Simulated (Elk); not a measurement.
# Na: computed DOS

```xyz
2
Lattice="3.6888 0.0000 0.0000 -1.8444 3.1946 0.0000 0.0000 0.0000 6.2692" Properties=species:S:1:pos:R:3 pbc="T T T"
Na    0.0000    2.1297    1.5673
Na    1.8444    1.0649    4.7019
```

Structure from Materials Project entry mp-10172 (possibly hypothetical), not relaxed further.

Level of theory: Elk 11.2.3 with local patches, DFT, PBE, all-electron APW+lo, Dirac cores, scalar-relativistic bands.

Settings: a Γ-centred 10×10×6 k mesh, Fermi–Dirac smearing of 0.0816 eV, R·Kmax = 8 on the mean sphere radius, lmax = 10, no spin polarisation; Elk's stock basis has no local orbital for empty d or f shells, so empty levels can lie too high; no run of a second program bears this one out, and levels, gaps and moments can depend on Elk's basis and start.

States per eV and cell, averaged over 0.4 eV, from -3.6 to 5.9 eV, with energies (bin centres) from the Fermi level; empty bins are left out. The partial columns, the largest 4 alone, are parts inside the muffin-tin spheres by angular momentum, or the part between the spheres (interstitial), summed over atoms of an element.

| E (eV) | total | interstitial | Na s | Na p | Na d |
| --- | --- | --- | --- | --- | --- |
| -3.5 | 0.01 | 0.00 | 0.00 | 0.00 | 0.00 |
| -3.1 | 0.13 | 0.11 | 0.02 | 0.00 | 0.00 |
| -2.7 | 0.32 | 0.28 | 0.04 | 0.00 | 0.00 |
| -2.3 | 0.45 | 0.39 | 0.05 | 0.01 | 0.00 |
| -2.0 | 0.55 | 0.48 | 0.06 | 0.01 | 0.00 |
| -1.6 | 0.63 | 0.56 | 0.06 | 0.02 | 0.00 |
| -1.2 | 0.71 | 0.62 | 0.07 | 0.02 | 0.00 |
| -0.8 | 0.79 | 0.69 | 0.07 | 0.03 | 0.00 |
| -0.4 | 0.89 | 0.78 | 0.07 | 0.04 | 0.00 |
| 0.0 | 1.02 | 0.90 | 0.07 | 0.05 | 0.00 |
| 0.4 | 1.06 | 0.93 | 0.06 | 0.06 | 0.00 |
| 0.7 | 1.10 | 0.97 | 0.05 | 0.07 | 0.01 |
| 1.1 | 1.23 | 1.09 | 0.06 | 0.08 | 0.01 |
| 1.5 | 1.04 | 0.92 | 0.04 | 0.07 | 0.01 |
| 1.9 | 0.84 | 0.74 | 0.04 | 0.05 | 0.01 |
| 2.3 | 1.13 | 0.99 | 0.07 | 0.06 | 0.02 |
| 2.7 | 1.62 | 1.42 | 0.08 | 0.09 | 0.03 |
| 3.1 | 1.31 | 1.16 | 0.05 | 0.08 | 0.02 |
| 3.4 | 1.29 | 1.13 | 0.06 | 0.07 | 0.03 |
| 3.8 | 1.46 | 1.28 | 0.07 | 0.08 | 0.03 |
| 4.2 | 1.28 | 1.11 | 0.06 | 0.08 | 0.03 |
| 4.6 | 1.48 | 1.29 | 0.07 | 0.09 | 0.03 |
| 5.0 | 1.51 | 1.32 | 0.06 | 0.09 | 0.04 |
| 5.4 | 1.58 | 1.38 | 0.06 | 0.10 | 0.04 |
| 5.8 | 1.48 | 1.29 | 0.05 | 0.09 | 0.04 |

The Elk run behind this (2 atoms in its input) took 52 s on one thread (processor not recorded).
